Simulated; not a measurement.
# NaNiO2

**The experiment.** The Crystallography Open Database holds a cell as deposited of monoclinic NaNiO2 (space group C2/m), temperature not stated (1954): axes, shortest first, 2.860, 5.330, 5.590 Å, 9.98 Å³/atom.

Level of theory: DFT, PBE+U (U_eff = 6.2 eV on Ni 3d), scalar-relativistic, collinear spin; plane waves to 420 eV with PAW datasets, 12×12×6 k-mesh, Gaussian smearing of 0.05 eV; PAW files: the program's generated set soft_2.

```
CELL_PARAMETERS angstrom
2.71983 -1.45975 -0.00900
2.71983 1.45975 -0.00900
-2.01558 0.00000 5.29525
ATOMIC_POSITIONS crystal
Na 0.50000 0.50000 0.50000
Ni 0.00000 0.00000 0.00000
O 0.28580 0.28580 0.80148
O 0.71420 0.71420 0.19852
```

The chain of runs began from a cell as deposited in COD, expanded in volume.

Magnetic state: ferromagnetic, site spin moments Ni 1.25; O -0.14 μB.

The geometry was relaxed with PBE+U and stays fixed; the gap of the first row includes a band path, the others are on their meshes. A negative pressure means that the level wants a smaller cell.

```json
{"level": "PBE+U (U_eff = 6.2 eV on Ni 3d)", "k-mesh": "12×12×6", "gap (eV)": "metal", "P (GPa)": "0.0", "largest spin moment (μB)": "1.25"}
{"level": "HSE06", "k-mesh": "8×8×4", "gap (eV)": "1.65", "P (GPa)": "-11.5", "largest spin moment (μB)": "0.96"}
{"level": "PBE+U (U_eff = 7 eV on Ni 3d)", "k-mesh": "12×12×6", "gap (eV)": "metal", "P (GPa)": "1.6", "largest spin moment (μB)": "1.34"}
{"level": "PBE+U (U_eff = 6.2 eV on Ni 3d) with spin–orbit coupling, moments started along [111]", "k-mesh": "12×12×6", "gap (eV)": "metal", "P (GPa)": "0.0", "largest spin moment (μB)": "1.22"}
{"level": "PBE+U (U_eff = 6.2 eV on Ni 3d) with spin–orbit coupling, moments started along [001]", "k-mesh": "12×12×6", "gap (eV)": "metal", "P (GPa)": "0.0", "largest spin moment (μB)": "1.22"}
```

Question: Give the gap, the largest spin moment and the pressure for PBE+U (U_eff = 1 eV on Ni 3d) (12×12×6).

Answer: Gap 0.04 eV (close to the smearing width), pressure -4.8 GPa, largest spin moment 0.77 μB.

Question: And under PBE+U (U_eff = 6 eV on Ni 3d) (12×12×6): gap, the largest spin moment, pressure?

Answer: Gap zero (metallic), pressure -0.4 GPa, largest spin moment 1.22 μB.

**Why the levels differ.**

To first order a pressure P at this geometry moves the equilibrium volume by ΔV/V ≈ P/B0, with B0 = 93 GPa from PBE+U's equation of state: PBE+U (U_eff = 1 eV on Ni 3d) −4.85/92.8 = −5.2 %, about 10.0 Å³/atom; PBE+U (U_eff = 7 eV on Ni 3d) 1.58/92.8 = +1.7 %, about 10.7 Å³/atom; PBE+U (U_eff = 6 eV on Ni 3d) −0.41/92.8 = −0.4 %, about 10.5 Å³/atom (from 10.50). These are estimates, not relaxations.

The database's cell has 9.98 Å³/atom; among these estimates PBE+U (U_eff = 1 eV on Ni 3d) comes closest.

From U = 1 to 7 eV on Ni the pressure goes from -4.8 to 1.6 GPa, the gap on the mesh from 0.04 eV (close to the smearing width) to zero (metallic), and the largest spin moment goes from 0.77 to 1.34 μB. A larger U localises the open shell and takes it out of the bonding, so the cell wants to grow.

**Against experiment.** PBE+U gives 2.919, 5.440, 5.666 Å and 10.50 Å³/atom, +5.2 % in volume (+1.7 % in length) from the database's cell. PBE tends to overestimate volumes, and a Hubbard U, which takes the open shell out of the bonding, usually adds to that.

Site moments are integrated over atomic spheres, and over Gaussian weights of 0.5 Å with spin–orbit coupling, which catches less, so rows with and without it don't compare exactly; the coupling itself also lowers spin moments.

Gaps under 0.15 eV aren't resolved from a metal at this smearing.

A gap on the mesh alone may close between its points.

With a Hubbard U or exact exchange the result depends on the state in which the open shell ends, and a lower one can't be excluded.

The hybrid's mesh is coarser. The hybrid's pressure is less tightly converged. Pressures are a third of the stress tensor's trace.

Timing: 14 of the runs behind this (inputs of 4 atoms) took 7.9 to 71 s of wall time each (median 41 s), on 4 threads of Intel Xeon Platinum 8488C (Sapphire Rapids). For example: PBE+U single point (3 runs), 7.9 to 9.2 s each; PBE+U fixed-volume relaxation (7 runs), 34 to 60 s each; PBE+U single point with spin-orbit coupling (2 runs), 36 to 53 s each; HSE06 single point, 71 s. Launch command: `dft run input.yaml --threads 4 --pin off --max-ram 7168MiB --backend cpu --events-out ev --progress --plain --runs-dir out`. Each time covers all that its run computed. The hosts were shared, so the times are rough. The program was a development build.
